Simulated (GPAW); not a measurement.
# CdS (Greenockite) (P6_3mc) in GPAW: settings compared

One crystal, CdS (Greenockite), is run at these levels: GLLB-SC, vdW-DF2; tasks: band structure, equation of state.

Program: GPAW 26.7.0. These are calculated values, not measurements. Logs are shortened: lines on timing, memory, paths and dates and some standing lists are left out, and cuts for length are marked. The log counts tension as positive stress, the text compression.

**What was measured.**

“Isotope dependence of band-gap energy”, 2008, arxiv:0807.2152 quotes, for a bulk crystal of CdS: band gap 2.5809 ± 0.0002 eV.

The results are compared with them further down.

## Step 1: The structure

It takes space group P6_3mc (No. 186, hexagonal). The conventional cell has a = 4.150 Å, b = 4.150 Å, c = 6.737 Å, α = 90.00°, β = 90.00°, γ = 120.00°. Around Cd (site symmetry 3m) lie 4 S at 2.53 to 2.54 Å. Around S (site symmetry 3m) lie 4 Cd at 2.53 to 2.54 Å.

## Step 2: Band structure, GLLB-SC

run.py

```python
from ase import Atoms
from ase.dft.bandgap import bandgap
from ase.io import write
from gpaw import GPAW, PW

atoms = Atoms(['Cd', 'Cd', 'S', 'S'],
              cell=[[4.15, 0.0, 0.0],
                    [-2.075, 3.5940054257, 0.0],
                    [0.0, 0.0, 6.737]],
              scaled_positions=[[0.6666666667, 0.3333333333, 0.5],
                                [0.3333333333, 0.6666666667, 0.0],
                                [0.6666666667, 0.3333333333, 0.875],
                                [0.3333333333, 0.6666666667, 0.375]],
              pbc=True)

calc = GPAW(mode=PW(600),
            xc='GLLBSC',
            kpts={'size': (5, 5, 3), 'gamma': True},
            occupations={'name': 'fermi-dirac', 'width': 0.05},
            nbands=31,
            convergence={'density': 1e-05, 'energy': 1e-05},
            maxiter=150,
            txt='gpaw.txt')
atoms.calc = calc
energy = atoms.get_potential_energy()
calc.write('gs.gpw')
write('result.traj', atoms)
print('Fermi level:', round(calc.get_fermi_level(), 4), 'eV')
print(f'Gap: {bandgap(calc)[0]:.4f} eV, direct: {bandgap(calc, direct=True)[0]:.4f} eV')

path = atoms.cell.bandpath('GMKGALHA,LM,KH', npoints=80, eps=1e-4)
bs_calc = calc.fixed_density(kpts=path, symmetry='off', nbands=51,
                             convergence={'bands': 'CBM+6.0', 'eigenstates': 1e-6}, txt='bands.txt')
bs = bs_calc.band_structure()
bs.write('bs.json')
print(f'Gap on the path: {bandgap(bs_calc)[0]:.4f} eV')

homo, lumo = bs_calc.get_homo_lumo()
response = calc.hamiltonian.xc.response
dxc_pot = response.calculate_discontinuity_potential(homo, lumo)
ks_gap, dxc = bs_calc.hamiltonian.xc.response.calculate_discontinuity(dxc_pot)
print(f'Kohn-Sham gap {ks_gap:.4f} eV, discontinuity {dxc:.4f} eV, gap {ks_gap + dxc:.4f} eV')
```

Potentials or basis: the program's PAW data sets (release 1.2.1) made for this functional, pw.

Started as:

```console
$ OMP_NUM_THREADS=1 python run.py
```

gpaw.txt:

```text
___ ___ ___ _ _ _
 |   |   |_  | | | |
 | | | | | . | | | |
 |__ |  _|___|_____|  26.7.0
 |___|_|

Input parameters:
  convergence: {density: 1e-05,
                energy: 1e-05}
  kpts: {gamma: True,
         size: (5, 5, 3)}
  maxiter: 150
  mode: {ecut: 600.0,
         name: pw}
  nbands: 31
  occupations: {name: fermi-dirac,
                width: 0.05}
  xc: GLLBSC

System changes: positions, numbers, cell, pbc, initial_charges, initial_magmoms

Initialize ...

species:
  Cd:
    name:    Cadmium
    Z:       48.0
    valence: 12
    core:    36
    charge:  0.0  # [|e|]
    compensation charges:
      type: gauss
      rc: 0.38  # [Å]
      lmax: 2
    cutoffs:
      filter: 2.12  # [Å]
      core: 2.62  # [Å]
    projectors
    | kind |    occ | energy [eV] | rcut [Å] |
    |------|--------|-------------|----------|
    |   5s |  2.000 |      -8.047 |    1.191 |
    |   5p |  0.000 |      -3.235 |    1.228 |
    |   4d | 10.000 |     -14.478 |    1.164 |
    |    s |        |      19.165 |    1.191 |
    |    p |        |      23.976 |    1.228 |
    |    d |        |      12.733 |    1.164 |

    Using partial waves for Cd as LCAO basis

  S:
    name:    Sulfur
    Z:       16.0
    valence: 6
    core:    10
    charge:  0.0  # [|e|]
    compensation charges:
      type: gauss
      rc: 0.24  # [Å]
      lmax: 2
    cutoffs:
      filter: 1.77  # [Å]
      core: 1.66  # [Å]
    projectors
    | kind |    occ | energy [eV] | rcut [Å] |
    |------|--------|-------------|----------|
    |   3s |  2.000 |     -20.260 |    0.974 |
    |   3p |  4.000 |     -10.120 |    0.979 |
    |    s |        |       6.952 |    0.974 |
    |    p |        |      17.091 |    0.979 |
    |    d |        |       0.000 |    0.900 |

    Using partial waves for S as LCAO basis

Reference energy: -325883.514532  # eV

Spin-paired calculation

Convergence criteria:
 Maximum [total energy] change in last 3 cyles: 1e-05 eV / valence electron
 Maximum integral of absolute [dens]ity change: 1e-05 electrons / valence electron
 Maximum integral of absolute [eigenst]ate change: 4e-08 eV^2 / valence electron
 Maximum number of scf [iter]ations: 150
 (Square brackets indicate name in SCF output, whereas a 'c' in
 the SCF output indicates the quantity has converged.)

Symmetries present (total): 6

  ( 1  1  0)  ( 1  0  0)  ( 0  1  0)  ( 0 -1  0)  (-1  0  0)  (-1 -1  0)
  ( 0 -1  0)  ( 0  1  0)  (-1 -1  0)  (-1  0  0)  ( 1  1  0)  ( 1  0  0)
  ( 0  0  1)  ( 0  0  1)  ( 0  0  1)  ( 0  0  1)  ( 0  0  1)  ( 0  0  1)

75 k-points: 5 x 5 x 3 Monkhorst-Pack grid
12 k-points in the irreducible part of the Brillouin zone
       k-points in crystal coordinates                weights
   0:     0.00000000    0.00000000    0.00000000          1/75
   1:     0.00000000    0.00000000    0.33333333          2/75
   2:     0.20000000    0.00000000   -0.33333333          6/75
   3:     0.20000000    0.00000000    0.00000000          6/75
   4:     0.20000000    0.00000000    0.33333333          6/75
   5:     0.40000000   -0.20000000    0.00000000          6/75
   6:     0.40000000   -0.20000000    0.33333333         12/75
   7:     0.40000000    0.00000000   -0.33333333          6/75
   8:     0.40000000    0.00000000    0.00000000          6/75
   9:     0.40000000    0.00000000    0.33333333          6/75
          ...
  11:     0.40000000    0.40000000    0.33333333         12/75

Wave functions: Plane wave expansion
  Cutoff energy: 600.000 eV
  Number of coefficients (min, max): 3340, 3372
  Pulay-stress correction: 0.000000 eV/Ang^3 (de/decut=0.000000)
  Using FFTW library
  ScaLapack parameters: grid=1x1, blocksize=None
  Wavefunction extrapolation:
    Improved wavefunction reuse through dual PAW basis

Occupation numbers: Fermi-Dirac:
  width: 0.0500  # eV

Eigensolver
   Davidson(niter=2)

Densities:
  Coarse grid: 24*24*40 grid
  Fine grid: 48*48*80 grid
  Total Charge: 0.000000

Density mixing:
  Method: separate
  Backend: msr1
  Linear mixing parameter: 0.05
  old densities: 10
  Width of damping distribution: 1.1
  Damping of long wavelength oscillations: 20

Hamiltonian:
  XC and Coulomb potentials evaluated on a 48*48*80 grid
  Using the GLLBSC Exchange-Correlation functional
  External potential:
    NoExternalPotential

XC parameters: GLLBSC functional being used consists of
  -----------------------------------------------------------------------
  | Weight | Module     | Description                                   |
  -----------------------------------------------------------------------
  |  1.000 | SCREENING  | GGA_X_PBE_SOL with 2 nearest neighbor stencil |
  |  1.000 | RESPONSE   | eps=0.0500 eV                                 |
  |  1.000 | XC         | GGA_C_PBE_SOL with 2 nearest neighbor stencil |
  -----------------------------------------------------------------------

Number of atoms: 4
Number of atomic orbitals: 26
Number of bands in calculation: 31
Number of valence electrons: 36
Bands to converge: occupied

... initialized

Initializing position-dependent things.

Density initialized from atomic densities
Creating initial wave functions:
  26 bands from LCAO basis set
  5 bands from random numbers

            S

            Cd
        S

        Cd

Atomic positions and initial magnetic moments

Positions:
   0 Cd     2.075000    1.198002    3.368500    ( 0.0000,  0.0000,  0.0000)
   1 Cd    -0.000000    2.396004    0.000000    ( 0.0000,  0.0000,  0.0000)
   2 S      2.075000    1.198002    5.894875    ( 0.0000,  0.0000,  0.0000)
   3 S     -0.000000    2.396004    2.526375    ( 0.0000,  0.0000,  0.0000)

Unit cell:
           periodic     x           y           z      points  spacing
  1. axis:    yes    4.150000    0.000000    0.000000    24     0.1498
  2. axis:    yes   -2.075000    3.594005    0.000000    24     0.1498
  3. axis:    yes    0.000000    0.000000    6.737000    40     0.1684

  Lengths:   4.150000   4.150000   6.737000
  Angles:   90.000000  90.000000 120.000000

Effective grid spacing dv^(1/3) = 0.1634

iter:   1   -15.669099
iter:   2   -15.269676   -0.97  -1.11
iter:   3   -15.150179   -0.93  -1.08
iter:   4   -14.475243   -1.59  -1.15
iter:   5   -13.751983   -1.50  -1.15
iter:   6   -13.827179   -2.17  -1.62
iter:   7   -13.682023   -1.73  -1.54
iter:   8   -13.739843   -2.93  -2.31
iter:   9   -13.703777   -3.91  -2.50
iter:  10   -13.691225   -4.46  -2.60
iter:  11   -13.710404   -3.79  -2.49
iter:  12   -13.717289   -5.13  -2.80
iter:  13   -13.721434   -5.43  -3.17
iter:  14   -13.721021   -6.27  -3.96
iter:  15   -13.719951   -6.85  -4.29
iter:  16   -13.720139   -7.53c -4.51
iter:  17   -13.720224c  -8.29c -5.40c

Converged after 17 iterations.

Dipole moment: (0.000002, -0.000001, 2.952007) |e|*Ang

Energy contributions relative to reference atoms: (reference = -325883.514532)

Kinetic:        +95.526319
Potential:      -87.389984
External:        +0.000000
XC:             -22.399609
Entropy (-ST):   -0.000000
Local:           +0.543049
SIC:             +0.000000
--------------------------
Free energy:    -13.720224
Extrapolated:   -13.720224

GLLBSC response reference energy: 1.92830 eV (from HOMO)

Showing only first 2 kpts
 Kpt  Band  Eigenvalues  Occupancy
  0    16      1.92810    2.00000
  0    17      1.92810    2.00000
  0    18      3.61782    0.00000
  0    19      5.09834    0.00000

  1    16      1.73988    2.00000
  1    17      1.73988    2.00000
  1    18      4.74928    0.00000
  1    19      5.21306    0.00000

Fermi level: 2.79911

Gap: 1.690 eV
Transition (v -> c):
  (s=0, k=0, n=17, [0.00, 0.00, 0.00]) -> (s=0, k=0, n=18, [0.00, 0.00, 0.00])
No difference between direct/indirect transitions
Writing to gs.gpw (mode='')
```

It took 2.2 min on 1 thread of Arm Neoverse V2, shared host; peak memory 0.51 GiB.

What came out:

```yaml
Band_gap_on_the_k_mesh_with_the_derivative_discontinuity: 2.44 eV
Band_gap_of_the_Kohn-Sham_levels: 1.69 eV
Derivative_discontinuity: 0.75 eV
```

Levels at the corners of the path, in eV from the valence-band top:
```csv
point,band 14,band 15,band 16,band 17,band 18,band 19,band 20,band 21,band 22,band 23
Γ,-0.72,-0.72,-0.03,0.00,0.00,1.69,3.17,6.79,6.79,7.10
M,-3.31,-2.47,-1.75,-1.19,-0.69,4.04,4.23,5.52,6.77,7.31
K,-3.47,-2.86,-1.72,-1.72,-1.50,5.10,5.31,5.31,7.61,7.79
Γ,-0.72,-0.72,-0.03,0.00,0.00,1.69,3.17,6.79,6.79,7.10
A,-2.32,-0.37,-0.37,-0.37,-0.37,3.24,3.24,6.56,6.56,7.13
L,-3.91,-1.25,-1.25,-1.24,-1.24,3.88,3.88,5.72,5.72,8.34
H,-3.79,-2.24,-2.24,-1.04,-1.04,4.71,4.71,6.53,6.53,6.80
A,-2.32,-0.37,-0.37,-0.37,-0.37,3.24,3.24,6.56,6.56,7.13
L,-3.91,-1.25,-1.25,-1.24,-1.24,3.88,3.88,5.72,5.72,8.34
M,-3.31,-2.47,-1.75,-1.19,-0.69,4.04,4.23,5.52,6.77,7.31
K,-3.47,-2.86,-1.72,-1.72,-1.50,5.10,5.31,5.31,7.61,7.79
H,-3.79,-2.24,-2.24,-1.04,-1.04,4.71,4.71,6.53,6.53,6.80
```

Caveat: the GLLB-SC gap is the Kohn-Sham gap of the path plus the derivative discontinuity; a model potential gives levels but no total energy.

## Step 3: Equation of state, vdW-DF2

run.py

```python
from ase.eos import EquationOfState
from ase.io import Trajectory, read
from ase.units import GPa
from gpaw import GPAW, PW

atoms = read('CdS.cif')

traj = Trajectory('eos.traj', 'w')
volumes, energies = [], []
for x in [0.94, 0.96, 0.98, 1.0, 1.02, 1.04, 1.06]:
    a = atoms.copy()
    a.set_cell(atoms.cell * x**(1 / 3), scale_atoms=True)
    calc = GPAW(mode=PW(600),
                xc={'name': 'vdW-DF2', 'backend': 'libvdwxc'},
                kpts={'size': (5, 5, 3), 'gamma': True},
                occupations={'name': 'fermi-dirac', 'width': 0.05},
                nbands=31,
                convergence={'density': 1e-05, 'energy': 1e-05},
                maxiter=150,
                txt=f'eos-{x:.2f}.txt')
    a.calc = calc
    energies.append(a.get_potential_energy(force_consistent=True))
    volumes.append(a.get_volume())
    calc.write(f'eos-{x:.2f}.gpw')
    traj.write(a)
    print(f'{x:.2f} {volumes[-1]:10.4f} A^3 {energies[-1]:14.6f} eV', flush=True)

v0, e0, B = EquationOfState(volumes, energies, eos='birchmurnaghan').fit()
print(f'V0 = {v0:.4f} A^3, E0 = {e0:.6f} eV, B0 = {B / GPa:.2f} GPa')
```

CdS.cif

```cif
data_CdS
_cell_length_a 4.15000000
_cell_length_b 4.15000000
_cell_length_c 6.73700000
_cell_angle_alpha 90.00000000
_cell_angle_beta 90.00000000
_cell_angle_gamma 120.00000000
_space_group_name_H-M_alt 'P6_3mc'
_space_group_name_Hall 'P 6c -2c'
_space_group_IT_number 186
loop_
_space_group_symop_operation_xyz
'x,y,z'
'x-y,x,z+1/2'
'-y,x-y,z'
'-x,-y,z+1/2'
'-x+y,-x,z'
'y,-x+y,z+1/2'
'y,x,z+1/2'
'x,x-y,z'
'x-y,-y,z+1/2'
'-y,-x,z'
'-x,-x+y,z+1/2'
'-x+y,y,z'
loop_
_atom_site_label
_atom_site_type_symbol
_atom_site_symmetry_multiplicity
_atom_site_Wyckoff_symbol
_atom_site_fract_x
_atom_site_fract_y
_atom_site_fract_z
_atom_site_occupancy
Cd1 Cd 2 b 0.6666666667 0.3333333333 0.5000000000 1
S1 S 2 b 0.6666666667 0.3333333333 0.8750000000 1
```

Potentials or basis: GPAW PAW data sets (gpaw-data 1.2.1), pw.

Started as:

```console
$ OMP_NUM_THREADS=1 python run.py
```

Run time: 2.9 min. Hardware: 1 thread of Arm Neoverse V1, shared host; peak memory 0.43 GiB.

Results (log left out):

- Equilibrium volume: 28.11 Å³/atom (rough: see the caveat)
- Bulk modulus at fixed shape and positions: 48 GPa (rough)

Energy against volume, from the lowest point:
| volume (Å³/atom) | energy (meV/atom) |
| --- | --- |
| 23.614 | 131.84 |
| 24.116 | 97.35 |
| 24.618 | 68.48 |
| 25.121 | 44.77 |
| 25.623 | 25.73 |
| 26.126 | 10.94 |
| 26.628 | 0.00 |

Caveat: the minimum lies near or beyond the end of the volumes run; the cell was scaled at fixed shape and fractional positions, which overstates the stiffness of a crystal with free parameters, most of all of layers and chains; the PAW data sets were made with another functional, which shifts forces and pressure a little.

## Step 4: How close it comes

Step 2. Against the measured gap of CdS, 2.5809 eV (quoted in “Isotope dependence of band-gap energy”, 2008, arxiv:0807.2152), the calculated 2.44 eV is off by -0.14 eV. Spin-orbit coupling on Cd is left out. The value is that of GLLB-SC, without temperature or zero-point motion.
